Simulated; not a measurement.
# Ga2O3 (P1): notebook

One crystal, Ga2O3, is run at these levels: LDA, PBEsol; tasks: band structure.

Program: an electronic-structure code. These are calculated values, not measurements. Logs are shortened: lines on timing, memory, paths and dates and some standing lists are left out, and cuts for length are marked.

### Step 1. Starting point

The typed cell holds 10 atoms: a = 5.194 Å, b = 5.408 Å, c = 5.506 Å, α = 56.08°, β = 53.68°, γ = 54.68°.

### Step 2. Band structure, LDA, spin-orbit coupling, no magnetisation

The input, input.yaml:

```yaml
crystal:
  lattice:
    - [2.31792125, 1.25812645, 4.47426622]
    - [-2.55099343, 1.42869694, 4.54915012]
    - [0.0311823, -3.00436059, 4.61370793]
  atoms:
    - { symbol: Ga, position: [0.35532441, 0.35765176, 0.35486328] }
    - { symbol: Ga, position: [0.14258232, 0.14427422, 0.14809317] }
    - { symbol: Ga, position: [0.64684635, 0.64193288, 0.64522376] }
    - { symbol: Ga, position: [0.85928943, 0.85230765, 0.85449679] }
    - { symbol: O, position: [0.55159001, 0.94817659, 0.25058366] }
    - { symbol: O, position: [0.2498911, 0.55249629, 0.94857095] }
    - { symbol: O, position: [0.94469321, 0.25448621, 0.54970061] }
    - { symbol: O, position: [0.44761172, 0.05485042, 0.74694518] }
    - { symbol: O, position: [0.74921867, 0.44349733, 0.05594139] }
    - { symbol: O, position: [0.05295279, 0.75032667, 0.44558121] }
hamiltonian:
  xc: lda
  pseudopotentials: { kind: paw_fr }
magnetization:
  noncollinear: true
  spin_orbit: true
kpoints:
  mp_grid: { grid: [7, 7, 6] }
  band_path:
    path:
      - [[-0.5, -0.5, -0.5], [0.0, 0.0, 0.0], [0.0, 0.0, 0.5]]
      - [[-0.5, -0.5, 0.0], [0.0, 0.0, 0.0], [0.0, 0.5, 0.0]]
      - [[-0.5, 0.0, -0.5], [0.0, 0.0, 0.0], [0.0, 0.5, 0.5]]
      - [[-0.5, 0.0, 0.0], [0.0, 0.0, 0.0]]
    npoints: 10
scf:
  occupations: { method: fermi_dirac, width: 0.05 }
  n_extra_bands: 25
output:
  forces: true
  stress: true
  eigenvalues: true
  fatbands: true
```

Potentials or basis: built-in PAW.

The run is started by

```
dft run input.yaml --threads 4 --pin off --max-ram 11264MiB --backend cpu --events-out ev --progress --plain --runs-dir out
```

The log of the run:

```text
Warning: RAYON_NUM_THREADS=4 ignored (pool sized by the plan → 4); use --threads N
scf.n_extra_bands = 25 over 88 filled bands (N_el = 88.0): the run solves 113 bands
Engine: dft, aarch64-unknown-linux-gnu
Pseudopotentials: kind: paw_fr
Pseudopotential: Ga, paw_fr, valence charge 13, recommended cutoff 420 eV (normal), Ga.paw#standard-fr
Pseudopotential: O, paw_fr, valence charge 6, recommended cutoff 420 eV (normal), O.paw#standard-fr
Functional definition: SPW92
  exchange = slater_x
  correlation = pw_c
non-collinear run that drives no moment, with spin-orbit: no starting moment large enough to seed its density (crystal.atoms[].spin), no starting occupations that ask for one, no magnetisation constraint and no magnetic field, so the semilocal B_xc is pinned to zero
Crystal: 10 atoms, lattice volume = 96.036 Å³
Basis set: ecut = 420 eV, 1867 PW (Γ)
Bands: 113, of which v1, the nominal top of the filled ones, is band 88 counted from 1 (87 counted from 0)
Symmetry: 1 space group operations + 1 with time reversal
Magnetic group: BNS 1.2 (UNI 2), of the structure as read, at distance tolerance 4.6e-5 Å
k-points: 148 of 294 (time reversal used)
Projection manifold: j_resolved (fully-relativistic pseudo-atomic orbitals)
Non-local potential: Ga, projectors of the file, l = 0: 2, l = 1: 4, l = 2: 6, l = 3: 2
Non-local potential: O, projectors of the file, l = 0: 2, l = 1: 4, l = 2: 2
PAW form: soft (Blöchl's): semilocal exchange-correlation on the pseudo side does not see the compensation charge
PAW frozen core: Ga, regenerated for the run's functional, and the local potential with it (the file was generated under x = pbe(κ = 0.804, μ = 0.2195149727645171), c = pbe(β = 0.06672455060314922))
PAW frozen core: O, regenerated for the run's functional, and the local potential with it (the file was generated under x = pbe(κ = 0.804, μ = 0.2195149727645171), c = pbe(β = 0.06672455060314922))
PAW one-centre angular grid: Ga, 590 points (default); XC on 64 Gauss nodes
PAW one-centre angular grid: O, 110 points (default); XC on 64 Gauss nodes
Initial density: superposition of atomic densities (chi_scale 0.1, normalization cell, long waves kept (reshape's long-wave potential 0.01 eV rms))
Initial wavefunctions: pseudopotential atomic-orbital guess
Functional: x = slater, c = lda
SCF iter   1: F=—  HF=-18165.779551 eV  |F-HF|=—  |Δ(HF+E_count)|=         —  Δρ=1.07e-1  dr2=4.79e0  dr2_m=0.00e0 (ungated)  ethr=3.10e-3  |M|=0.00e0 ∫|m|=0.00e0 μB  |m|>n=0.0e0 m-floor=0.0e0 τ_xc=0.0e0  β_m=0.30  ⟨swp⟩=5.1  Hψ=69994  notcnv=0  defer=870
preconditioner: auto → Resta (q_TF=auto, 2.689 Å⁻¹)  ε∞=4.2  [insulator: Δε(μ)=2.924 eV  Ē_g=19.794 eV  σ=0.050 eV  W_gap=1.00  n_scr=26 (ndim 8)  ℏωp=35.5 eV  f_vac=0.000  D(μ)=0.00/eV (n_scr^D=0)  ε∞_Penn≈4.2]
spin=Noncollinear: Resta preconditioning applied to the charge; magnetization (m_x, m_y, m_z) channels mix plain (no charge-response kernel on spin).
SCF iter   2: F=—  HF=-18164.689409 eV  |F-HF|=—  |Δ(HF+E_count)|=    1.09e0  Δρ=7.04e-2  dr2=2.09e0  dr2_m=0.00e0 (ungated)  ethr=3.10e-3  |M|=0.00e0 ∫|m|=0.00e0 μB  |m|>n=0.0e0 m-floor=0.0e0 τ_xc=0.0e0  β_m=0.56  ⟨swp⟩=3.0  Hψ=26243  notcnv=0  defer=2650
[... 21 lines left out ...]
  site 7: m = (+0.0000, +0.0000, +0.0000) μB, |m| = 0.0000 μB  (R = 0.80 Å)
  site 8: m = (+0.0000, +0.0000, +0.0000) μB, |m| = 0.0000 μB  (R = 0.76 Å)
  site 9: m = (+0.0000, +0.0000, +0.0000) μB, |m| = 0.0000 μB  (R = 0.79 Å)
Free energy (F): -18163.762195 eV
Harris-Foulkes:  -18163.762195 eV  (|F-HF|=4.99e-8)
Internal energy: -18163.762195 eV  (E = F + TS)
E sigma→0 (E₀):  -18163.762195 eV
Fermi energy:    10.437454 eV
--- Per-component energies (eV) ---
  E_band       = -17.693843
  E_kinetic    = 1518.821519
  E_local      = -8523.655557  (includes V_loc(G=0)·N_el)
  E_nonlocal   = 2042.409126
  E_hartree    = 3840.164381
  E_xc         = -705.380856
  E_vxc        = -789.179994  (∫ρ·V_xc dr)
  E_paw        = -8576.214679  (= ΣΔE_a)
  E_vpaw       = -1946.434863  (= ΣTr[D̂ρ^β])
  E_aug_tail   = 0.014500  (compensation charges beyond the density's cutoff)
  E_ewald      = -7767.437994
  E_core_change = 7.517365  (= ΣΔE_core)
  E_smearing   = -0.000000  (= −TS)
  E_closure    = 0.000000  (closes the sum)
  Σ components = -18163.762195   (vs F -18163.762195, Δ=0.00e0)
--- Forces (eV/Å), atoms counted from 1 ---
  atom   1  Ga     0.49397170    -0.69029875    -0.31030222
  atom   2  Ga     0.19540332     0.05401230     0.08415760
  atom   3  Ga    -0.71758815     0.48377706     0.15248674
  atom   4  Ga    -0.38436656     0.12790518    -0.09416239
  atom   5  O      0.22768143     0.17555176    -0.07251921
  atom   6  O     -0.10325657    -0.09041134    -0.16652843
  atom   7  O      0.17267607    -0.17029829    -0.08842501
  atom   8  O     -0.06877601    -0.35364072     0.06439665
  atom   9  O      0.08003914     0.59417995     0.28493499
  atom  10  O      0.10419698    -0.13078033     0.14595606
  max |Σ_I F_I| component: 1.86e-5 eV/Å
--- Stress (GPa, compression-positive) ---
        4.059370       9.656695       3.562618
        9.656695      -4.958851       5.378885
        3.562618       5.378885      -7.629599
  P = ⅓ Tr σ = -2.8430 GPa (-28.430 kbar)
--- Band table (eV; the first three rows and the last of 148) ---
  k-point 0: bands = ["-9.9885", "-9.9885", "-8.0498", "-8.0498", "-8.0204", "-8.0204", "-7.9960", "-7.9960", "-7.6705", "-7.6705", "-7.5582", "-7.5582", "-4.1152", "-4.1152", "-4.0019", "-4.0019", "-3.9850", "-3.9850", "-3.9698", "-3.9698", "-3.8763", "-3.8763", "-3.7045", "-3.7045", "-3.6739", "-3.6739", "-3.6553", "-3.6553", "-3.6230", "-3.6230", "-3.5717", "-3.5717", "-3.5023", "-3.5023", "-3.4896", "-3.4896", "-3.4682", "-3.4682", "-3.4396", "-3.4396", "-3.3765", "-3.3765", "-3.2897", "-3.2897", "-3.1746", "-3.1746", "-3.0607", "-3.0607", "-2.5616", "-2.5616", "-2.4068", "-2.4068", "1.4414", "1.4414", "2.3332", "2.3332", "3.4725", "3.4725", "3.5854", "3.5854", "4.5538", "4.5538", "4.7749", "4.7749", "5.2412", "5.2412", "5.3660", "5.3660", "5.5339", "5.5339", "7.6490", "7.6490", "7.9058", "7.9058", "8.1340", "8.1340", "8.3488", "8.3488", "8.4182", "8.4182", "8.5203", "8.5203", "8.5518", "8.5518", "8.8488", "8.8488", "8.8997", "8.8997", "11.6858", "11.6858", "15.3687", "15.3687", "15.6218", "15.6218", "17.7707", "17.7707", "18.2156", "18.2156", "18.9879", "18.9879", "19.1497", "19.1497", "19.4180", "19.4180", "19.7257", "19.7257", "20.1507", "20.1507", "20.9118", "20.9118", "21.2669", "21.2669", "22.3038"]
  k-point 1: bands = ["-9.8667", "-9.8667", "-8.1644", "-8.1641", "-8.0323", "-8.0318", "-8.0009", "-8.0002", "-7.6931", "-7.6926", "-7.5780", "-7.5776", "-4.1019", "-4.0970", "-4.0160", "-4.0015", "-3.9776", "-3.9746", "-3.9617", "-3.9483", "-3.8731", "-3.8618", "-3.7223", "-3.7136", "-3.6918", "-3.6828", "-3.6591", "-3.6479", "-3.6201", "-3.6125", "-3.5718", "-3.5660", "-3.5027", "-3.5021", "-3.4865", "-3.4838", "-3.4673", "-3.4571", "-3.4369", "-3.4238", "-3.3848", "-3.3660", "-3.2831", "-3.2809", "-3.1768", "-3.1727", "-3.0912", "-3.0860", "-2.6613", "-2.6590", "-2.4694", "-2.4680", "1.5999", "1.6000", "2.3213", "2.3221", "3.1288", "3.1309", "4.0398", "4.0422", "4.2428", "4.2444", "5.0567", "5.0579", "5.4314", "5.4326", "5.8706", "5.8710", "6.1316", "6.1318", "7.0018", "7.0025", "7.6331", "7.6339", "7.8704", "7.8714", "8.0174", "8.0179", "8.3063", "8.3074", "8.3828", "8.3833", "8.4863", "8.4871", "8.8205", "8.8212", "8.8860", "8.8867", "12.4996", "12.4999", "15.3226", "15.3231", "15.9457", "15.9465", "17.3788", "17.3801", "17.9724", "17.9801", "18.3847", "18.3975", "19.2051", "19.2144", "19.7789", "19.7946", "20.2471", "20.2543", "20.5018", "20.5061", "20.7413", "20.7481", "21.3026", "21.3079", "22.2158"]
  k-point 2: bands = ["-9.5248", "-9.5248", "-8.5299", "-8.5298", "-8.0338", "-8.0336", "-8.0062", "-8.0060", "-7.7276", "-7.7272", "-7.6170", "-7.6166", "-4.0632", "-4.0538", "-4.0086", "-3.9923", "-3.9687", "-3.9628", "-3.9459", "-3.9339", "-3.8745", "-3.8644", "-3.7856", "-3.7778", "-3.6740", "-3.6706", "-3.6482", "-3.6368", "-3.6014", "-3.5934", "-3.5402", "-3.5335", "-3.5106", "-3.5040", "-3.4855", "-3.4714", "-3.4644", "-3.4428", "-3.4300", "-3.4195", "-3.4043", "-3.3883", "-3.2926", "-3.2809", "-3.1714", "-3.1672", "-3.0907", "-3.0846", "-2.8289", "-2.8261", "-2.6378", "-2.6355", "1.9318", "1.9321", "2.5899", "2.5966", "2.6691", "2.6766", "4.1264", "4.1271", "4.7520", "4.7527", "5.5307", "5.5324", "5.6206", "5.6226", "6.1594", "6.1597", "6.7854", "6.7882", "6.8614", "6.8650", "7.0528", "7.0545", "7.2243", "7.2252", "7.7639", "7.7643", "7.9849", "7.9854", "8.1662", "8.1672", "8.1999", "8.2008", "8.7794", "8.7805", "8.8912", "8.8923", "13.9530", "13.9534", "15.2083", "15.2091", "15.8921", "15.8933", "16.5715", "16.5723", "17.8498", "17.8554", "18.2644", "18.2711", "19.3542", "19.3609", "20.0367", "20.0576", "20.2649", "20.2783", "20.4436", "20.4564", "21.3574", "21.3651", "21.5007", "21.5071", "21.9498"]
  k-point 147: bands = ["-8.9593", "-8.9592", "-8.7146", "-8.7145", "-8.2174", "-8.2170", "-8.0438", "-8.0436", "-7.9484", "-7.9481", "-7.6614", "-7.6612", "-4.0408", "-4.0276", "-4.0122", "-4.0008", "-3.9796", "-3.9632", "-3.9334", "-3.9276", "-3.8815", "-3.8719", "-3.8658", "-3.8558", "-3.6763", "-3.6677", "-3.6414", "-3.6344", "-3.5916", "-3.5879", "-3.5452", "-3.5333", "-3.5040", "-3.4965", "-3.4905", "-3.4767", "-3.4622", "-3.4498", "-3.4346", "-3.4200", "-3.4058", "-3.3929", "-3.3603", "-3.3416", "-3.1825", "-3.1778", "-3.1263", "-3.1231", "-2.8549", "-2.8492", "-2.6366", "-2.6326", "2.0740", "2.0750", "2.4255", "2.4262", "3.3841", "3.3843", "3.8743", "3.8749", "4.9145", "4.9153", "5.1393", "5.1399", "5.9558", "5.9566", "6.2591", "6.2594", "6.6782", "6.6796", "6.9571", "6.9594", "7.1159", "7.1187", "7.4152", "7.4162", "7.8098", "7.8142", "7.9199", "7.9239", "8.0248", "8.0258", "8.4502", "8.4503", "8.5493", "8.5513", "8.5887", "8.5905", "15.0054", "15.0077", "15.1877", "15.1913", "15.8232", "15.8265", "16.0508", "16.0534", "17.9735", "17.9766", "18.6815", "18.6852", "19.0118", "19.0135", "19.7889", "19.7948", "20.1785", "20.1972", "20.5013", "20.5177", "20.8988", "20.9089", "21.3437", "21.3687", "21.8342"]
```

It took 3.7 min on 4 threads of Arm Neoverse V2, shared host; peak memory 2.9 GiB.

What came out:

```
Free energy             : -18163.7622 eV
Pressure                : -2.8 GPa
Largest force           : 0.904 eV/Å
Band gap on the k mesh  : 2.60 eV, indirect (least direct gap 2.79 eV)
Band gap along the path : 2.71 eV, indirect (least direct gap 2.79 eV)
```

Forces on the atoms (eV/Å):
```
Ga   0.494 -0.690 -0.310
Ga   0.195  0.054  0.084
Ga  -0.718  0.484  0.152
Ga  -0.384  0.128 -0.094
O    0.228  0.176 -0.073
O   -0.103 -0.090 -0.167
O    0.173 -0.170 -0.088
O   -0.069 -0.354  0.064
O    0.080  0.594  0.285
O    0.104 -0.131  0.146
```

Levels at the corners of the path, in eV from the valence-band top:
```tsv
point	band 84	band 85	band 86	band 87	band 88	band 89	band 90	band 91	band 92	band 93
X	-0.43	-0.15	-0.15	-0.07	-0.07	5.65	5.65	5.77	5.77	7.47
Γ	-0.43	-0.13	-0.13	-0.08	-0.08	2.71	2.71	6.39	6.39	6.64
Y	-1.04	-0.24	-0.24	-0.09	-0.09	6.08	6.08	6.36	6.36	6.47
L	-0.90	-0.40	-0.40	-0.29	-0.29	6.27	6.27	6.61	6.61	7.35
Γ	-0.43	-0.13	-0.13	-0.08	-0.08	2.71	2.71	6.39	6.39	6.64
Z	-0.89	-0.28	-0.28	-0.20	-0.20	6.08	6.08	6.19	6.19	6.49
N	-0.86	-0.32	-0.32	-0.29	-0.29	6.31	6.31	6.54	6.54	7.26
Γ	-0.43	-0.13	-0.13	-0.08	-0.08	2.71	2.71	6.39	6.39	6.64
M	-0.70	-0.33	-0.33	0.00	0.00	6.34	6.34	6.46	6.46	7.57
R	-0.92	-0.35	-0.35	-0.30	-0.30	5.95	5.95	6.17	6.17	6.60
Γ	-0.43	-0.13	-0.13	-0.08	-0.08	2.71	2.71	6.39	6.39	6.64
```

Caveat: the pressure holds a Pulay correction of +1.1 GPa for the finite cutoff; the PAW data sets come from PBE, with cores solved anew for the run's functional, which leaves a small shift of forces and pressure.

(Part 1 of 2 ends here.)
